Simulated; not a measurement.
**From a trial cell to the properties of ThN in the rocksalt structure**

**What was measured.** A cell as deposited of cubic ThN (space group Fm-3m), temperature not stated, from the Crystallography Open Database (1980), has a = 5.150 Å and 17.07 Å³/atom.

Level of theory: DFT, r²SCAN, scalar-relativistic, no spin polarisation; plane waves to 500 eV with PAW datasets, Γ-centred 12×12×12 mesh, 0.05 eV Gaussian smearing. The datasets are the program's generated set soft_2.

The start was a prototype's sites filled with these elements; the Crystallography Open Database holds the compound in this structure.

The start, 8 % over the database's volume:

```xyz
2
Lattice="0.0000 2.6419 2.6419 2.6419 0.0000 2.6419 2.6419 2.6419 0.0000" Properties=species:S:1:pos:R:3 pbc="T T T"
Th    2.6419    2.6419    2.6419
N     0.0000    0.0000    0.0000
```

The first steps of the search for zero pressure:

```csv
run,level,k-mesh,kind,V (Å³/atom),P (GPa),gap on the mesh (eV)
1,"PBE, 420 eV",6×6×6,fixed cell,18.44,-10.2,metal
2,"PBE, 420 eV",6×6×6,fixed cell,17.52,-2.4,metal
```

Task: At which volume does r²SCAN reach zero pressure?

Result: 17.27 Å³/atom, about 6.4 % under the start.

The steps that followed:

```csv
run,level,k-mesh,kind,V (Å³/atom),P (GPa),E − E(final) (meV/atom),gap on the mesh (eV)
3,"PBE, 420 eV",6×6×6,fixed cell,17.27,0.0,–,metal
4,r²SCAN,12×12×12,fixed cell,17.27,-0.1,0.0,metal
5,r²SCAN,12×12×12,fixed cell,17.20,0.7,0.1,metal
6,r²SCAN,12×12×12,fixed cell,17.27,0.0,0.0,metal
```

The cell is relaxed to zero pressure at this level.

The final structure (symmetry read at 0.01 Å). Symmetry: Fm-3m, No. 225, cubic system. Conventional cell: a = 5.169 Å, b = 5.169 Å, c = 5.169 Å, α = 90.00°, β = 90.00°, γ = 90.00°. Th (site symmetry m-3m) is surrounded by 6 N at 2.58 Å. N (site symmetry m-3m) has 6 Th at 2.58 Å as nearest neighbours. (Shells end 15 % past the nearest neighbour.)

```tsv
atom	site	symmetry	x	y	z
Th	4b	m-3m	0.5000	0.0000	0.0000
N	4a	m-3m	0.0000	0.0000	0.0000
```

- At the final geometry the gap, band path included, is zero (metallic).
- The equation of state gives B0 = 186 GPa and B0′ = 4.2.
- Against the elements' standard states, run alike and uncorrected, the formation energy is -1.72 eV/atom.
- The runs in the table took roughly 0.7 core-minutes.

**Reading the result.**

The calculation's cell holds 17 valence electrons, an odd number. Without magnetic order each band takes two, so one stays part-filled and the crystal must be a metal. (Only strong correlation, outside this picture, could make a Mott insulator of it.) A formal count (Th⁴⁺, N³⁻) leaves 1 electron a formula unit beyond the anions' closed shells. It goes into the bands above the anion p states, which fits the metal found.

**Comparison.** The computed cell (5.169 Å, 17.27 Å³/atom) differs from the database's by +1.1 % in volume, about +0.4 % in length. The static lattice lacks zero-point motion and thermal expansion, roughly 0.4 to 1.0 % in volume at 300 K (room temperature assumed) by Grüneisen's rule, γ·3k_BT/(B0·V0) with γ of 1 to 2.5, so this level's own overestimate is larger than the figure, nearer 1.5 to 2.1 %.

These numbers lack spin–orbit coupling. Spin polarisation wasn't tried.
